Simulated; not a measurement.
# CaSe: from the start to rest

The start is CaSe, a database entry, slightly rescaled. Where does it settle when we relax cell and atoms, and what is it like there?

The COD entry's cell or inner coordinates are ideal or old and differ from later refinements, so a difference from it is no clean test against experiment.

Program: an electronic-structure code. Level of theory: DFT, PBE, no spin polarisation, plane waves, PAW. These are calculated values, not measurements.

**The experiment to reproduce.**

A printed reference work, textbook reports, for a bulk crystal of CaSe: lattice constant a 5.924 Å.

The results are compared with them further down.

**1. The system as given**

Symmetry: Fm-3m, No. 225, cubic system. Conventional cell: a = 5.895 Å, b = 5.895 Å, c = 5.895 Å, α = 90.00°, β = 90.00°, γ = 90.00°. Ca (site symmetry m-3m) is surrounded by 6 Se at 2.95 Å. Se (site symmetry m-3m) is surrounded by 6 Ca at 2.95 Å.

In its conventional cell, by symmetry (the run takes the cell typed in the input):

```cif
data_structure
_symmetry_space_group_name_H-M 'Fm-3m'
_symmetry_Int_Tables_number 225
_cell_length_a 5.8953
_cell_length_b 5.8953
_cell_length_c 5.8953
_cell_angle_alpha 90.000
_cell_angle_beta 90.000
_cell_angle_gamma 90.000
_cell_volume 204.89
loop_
_atom_site_label
_atom_site_type_symbol
_atom_site_symmetry_multiplicity
_atom_site_Wyckoff_symbol
_atom_site_fract_x
_atom_site_fract_y
_atom_site_fract_z
_atom_site_occupancy
Ca1 Ca 4 a 0.00000 0.00000 0.00000 1
Se1 Se 4 b 0.50000 0.00000 0.00000 1
```

The first density is read from a saved solution for the starting cell.

**2. The relaxation**

File input.yaml:

```yaml
crystal:
  lattice:
    - [0.0, 2.947652, 2.947652]
    - [2.947652, 0.0, 2.947652]
    - [2.947652, 2.947652, 0.0]
  atoms:
    - { symbol: Ca, position: [0.0, 0.0, 0.0] }
    - { symbol: Se, position: [0.5, 0.5, 0.5] }
  symmetry: { tolerance: 0.0003 }
kpoints:
  mp_grid: { grid: [8, 8, 8], shift: [0, 0, 0] }
magnetization:
  spin_polarized: false
scf:
  occupations: { method: fermi_dirac }
  lower_state_search: "off"
hamiltonian:
  pseudopotentials: { kind: paw }
  xc: pbe
basis:
  ecutwfc: 420
  fft_grid_basis: typed
relax:
  max_steps: 40
  cell: { p_target: 0.0 }
output:
  forces: true
  stress: true
  eigenvalues: true
  bader: true
  populations: true
  elf: true
  write_potential: true
  volumetric_format: npy
  dos:
    e_range: [-12, 8]
    de: 0.05
    projected: { site_lists: { Ca: [Ca], Se: [Se] } }
  write_density: true
checkpoint:
  read: saved_state
```

On the command line:

```console
$ dft run input.yaml --threads 2 --pin off --max-ram 2560MiB --backend cpu --events-out ev --progress --plain --runs-dir out
```

Standard output, shortened:

```text
Warning: checkpoint.read: basis.xc_grid differs: saved 1, current 2 (points along each axis for each point of the dense box; where the key is left out runs that use forces, runs that use the stress, dielectric runs by a finite field, finite-displacement phonons, runs of [...]
Warning: RAYON_NUM_THREADS=2 ignored (pool sized by the plan → 2); use --threads N
[...]
Pseudopotentials: kind: paw
Pseudopotential: Ca, paw, valence charge 10, recommended cutoff 420 eV (normal), Ca.paw
Pseudopotential: Se, paw, valence charge 16, recommended cutoff 420 eV (normal), Se.paw
Functional definition: PBE
[...]
Crystal: 2 atoms, lattice volume = 51.222 Å³
Basis set: ecut = 420 eV, 965 PW (Γ), exchange–correlation on 60×60×60 points (8 copies of the dense FFT grid, shifted against one another)
Bands: 17, of which v1, the nominal top of the filled ones, is band 13 counted from 1 (12 counted from 0)
Symmetry: 48 space group operations
Space group: Fm-3m (ITA 225), of the structure as read, at distance tolerance 1.1e-3 Å
k-points: 29 of 512
[...]
SCF iter   1: F=—  HF=-7289.994832 eV  |F-HF|=—  |Δ(HF+E_count)|=         —  Δρ=3.64e-4  dr2=4.51e-5  ethr=5.34e-7  ⟨swp⟩=2.1  Hψ=3859  notcnv=0
[...]
relax step   1: F+E_penalty+E_count = -7289.99487198 eV  Δ(F+E_penalty+E_count) = +0.000e0 eV  max|allowed force component| = 1.808e-30 eV/Å  Δτ_max = 0.0000 Å  P = +1.624 GPa  Ω = 51.222 Å³  (4 SCF iters, dr2 threshold 1.00e-7 eV, accepted)
[...]
SCF converged after 6 iterations
Free energy (F): -7290.003034 eV
[...]
E sigma→0 (E₀):  -7290.003033 eV
Entropy (-TS):   -0.000002 eV (-0.001 meV/atom)
Fermi energy:    7.884163 eV
[...]
--- Forces (eV/Å), atoms counted from 1 ---
  atom   1  Ca    -0.00000000     0.00000000    -0.00000000
  atom   2  Se    -0.00000000     0.00000000     0.00000000
[...]
--- Stress (GPa, compression-positive) ---
       -0.028386      -0.000000      -0.000000
       -0.000000      -0.028386      -0.000000
       -0.000000      -0.000000      -0.028386
  P = ⅓ Tr σ = -0.0284 GPa (-0.284 kbar)
--- Band table (eV; the first three rows and the last of 29) ---
  k-point 0: bands = ["-39.0139", "-39.0139", "-39.0088", "-39.0088", "-39.0088", "-33.0074", "-13.9954", "-13.9954", "-13.9954", "-4.8985", "6.8229", "6.8229", "6.8229", "10.0512", "10.5405", "10.5405", "10.5405"]
[...]
--- Relaxed structure (3 steps of the walk, 3 accepted, 1 SCFs on fresh bases) ---
  F+E_penalty+E_count = -7290.00303408 eV   max|allowed force component| = 4.733e-30 eV/Å   (the final SCF, on the basis selected at the relaxed cell)
  cell:  # Å, volume = 52.9087 Å³
    - [-5.859677837829928e-34, 2.979652440343094, 2.979652440343094]
    - [2.979652440343094, -8.156576012033642e-34, 2.979652440343094]
    - [2.979652440343094, 2.979652440343094, -4.3350469873619506e-34]
  atoms:
    - { symbol: Ca, position: [-8.847822378704119e-36, 1.225083098589979e-35, 5.444813771508138e-36] }
    - { symbol: Se, position: [0.49999999999999994, 0.49999999999999994, 0.49999999999999994] }
--- Löwdin populations: 2 sites ---
  site symbol       q [e]
     0     Ca      8.4322
     1     Se     17.2944
  spilling = 0.010516 (of n_electrons = 26.000000)
--- Bader charges: 2 sites ---
  site symbol  charge [e]  shift [e]
     0     Ca      1.4531     0.0002
     1     Se     -1.4531     0.0002
  estimated error of the sums over rays = 2.1e-4 e
```

Run time: 8.3 s. Hardware: 2 threads of AMD EPYC 7R43 (Zen 3), shared host; peak memory 0.39 GiB.

The steps of the relaxation:

```
step  energy from step 1 (eV/cell)  largest force component (eV/Å)  pressure (GPa)  volume (Å³)
   1                        0.0000                          0.0000            1.62        51.22
   2                       -0.0069                          0.0000           -0.57        53.52
   3                       -0.0081                          0.0000           -0.03        52.91
   4                       -0.0082                          0.0000           -0.03        52.91
```

Step 1 is the start. Step 4 repeats the geometry before on a plane-wave basis chosen anew for that cell, so the energy can jump there without any move; the table keeps such jumps.

| input's cell | before | after | change |
| --- | --- | --- | --- |
| a (Å) | 4.169 | 4.214 | +1.1 % |
| b (Å) | 4.169 | 4.214 | +1.1 % |
| c (Å) | 4.169 | 4.214 | +1.1 % |
| volume (Å³/atom) | 25.61 | 26.45 | +3.3 % |

**3. States by energy**

States per cell by energy window, from dos.tsv and pdos.tsv (tetrahedra; eV from the Fermi level):

```
from    to  total  Ca s  Se p
-5.0  -4.0   0.06  0.01  0.04
-4.0  -3.0   1.75  0.22  1.44
-3.0  -2.0   3.12  0.04  2.89
-2.0  -1.0   1.07  0.00  1.01
-1.0   0.0   0.00  0.00  0.00
 0.0   1.0   0.00  0.00  0.00
 1.0   2.0   0.27  0.00  0.00
```

On the mesh the valence top lies at -1.06 eV and the conduction bottom at 1.02 eV on this scale. The bands computed are complete only to about 2.7 eV above the Fermi level.

**4. Atomic charges**

By element, from the tables in the log (a charge is positive for electrons lost): Löwdin charges also hold the electrons that the projection spills.

```
element  atoms  Bader charge (e)  Bader volume (Å³)  Löwdin charge (e)
     Ca      1             +1.45               14.3              +1.57
     Se      1             -1.45               38.6              -1.29
```

Löwdin charges rest on a small set of atomic orbitals that misses 1.1 % of the electrons, so they need not add up to the cell's charge and can differ from Bader's even in sign.

**5. Maps of the fields**

Maps in the plane spanned by b and c at height 0.000 along a (axes of the input's cell), one cell: b runs left to right (13 points from zero), c bottom to top (13 points), 60° apart. These are the smooth PAW fields, not the true ones near the nuclei.

Valence density. Values in e/Å³, 13 rows by 13 columns:
```
5.65 5.65 3.15 0.78 0.14 0.06 0.05 0.06 0.05 0.06 0.14 0.79 3.15
2.25 3.15 2.25 0.78 0.17 0.07 0.06 0.06 0.06 0.06 0.07 0.17 0.79
0.40 0.78 0.78 0.40 0.14 0.07 0.06 0.07 0.07 0.07 0.06 0.07 0.14
0.08 0.14 0.17 0.14 0.08 0.06 0.06 0.07 0.07 0.07 0.07 0.06 0.06
0.05 0.06 0.07 0.07 0.06 0.05 0.05 0.06 0.07 0.07 0.07 0.06 0.05
0.05 0.05 0.06 0.06 0.06 0.05 0.05 0.06 0.06 0.07 0.07 0.06 0.06
0.05 0.06 0.06 0.07 0.07 0.06 0.06 0.05 0.05 0.06 0.06 0.06 0.05
0.05 0.05 0.06 0.07 0.07 0.07 0.06 0.05 0.05 0.06 0.07 0.07 0.06
0.08 0.06 0.06 0.07 0.07 0.07 0.07 0.06 0.06 0.08 0.14 0.17 0.14
0.40 0.14 0.07 0.06 0.07 0.07 0.07 0.06 0.07 0.14 0.40 0.78 0.78
2.25 0.79 0.17 0.07 0.06 0.06 0.06 0.06 0.07 0.17 0.78 2.25 3.15
5.65 3.15 0.79 0.14 0.06 0.05 0.06 0.05 0.06 0.14 0.78 3.15 5.65
6.91 5.65 2.25 0.40 0.08 0.05 0.05 0.05 0.05 0.08 0.40 2.25 5.65
```

ELF. Ten even steps from '0' (0.03) to '9' (0.86):
```
9998000000089
9998100220018
5885001333100
0010000344300
0000000234320
0001000023320
0023320000100
0023432000000
0003443000010
5001333100588
9810022001899
9980000000899
8995000000599
```

Atoms within 0.2 Å of the plane, in fractions of b and c: Ca at (0.00, 0.00).

**6. What came out**

| quantity | value |
| --- | --- |
| moves | 2 |
| energy gained | 4.0 meV/atom |
| largest move | 0.00 Å |
| space group (0.01 Å), before / after | Fm-3m / Fm-3m |
| cell | a = 4.214 Å, b = 4.214 Å, c = 4.214 Å, α = 60.00°, β = 60.00°, γ = 60.00° |
| volume | 26.45 Å³/atom (+3.3 %) |
| pressure at the end | -0.03 GPa |
| formation energy (elements from separate runs) | -2.03 eV/atom |
| gap (mesh) | 2.08 eV, indirect |
| least direct gap | 3.00 eV |
| Bader charges | Ca +1.45, Se -1.45 e |

What this shows: The volume grew by 3.3 %, and the atoms end where they began within the cell; the energy fell by 4.0 meV per atom. With 48 symmetry operations imposed, the end may be a saddle point towards distortions that break them. There is a gap of 2.08 eV, with the least direct gap at 3.00 eV. Gaps from semilocal functionals tend to lie below the measured ones. Ca loses most charge (+1.45 e on average) and Se gains most (-1.45 e). Set against separate runs on the elements (Ca fcc, Se trigonal (grey) selenium), it forms at -2.03 eV per atom, a bound cell by that test.

A measured lattice constant a of CaSe is 5.924 Å (a printed reference work, textbook); the calculated 5.959 Å misses it by +0.6 %. The calculation has no thermal expansion or zero-point motion, which count for tenths of a per cent.
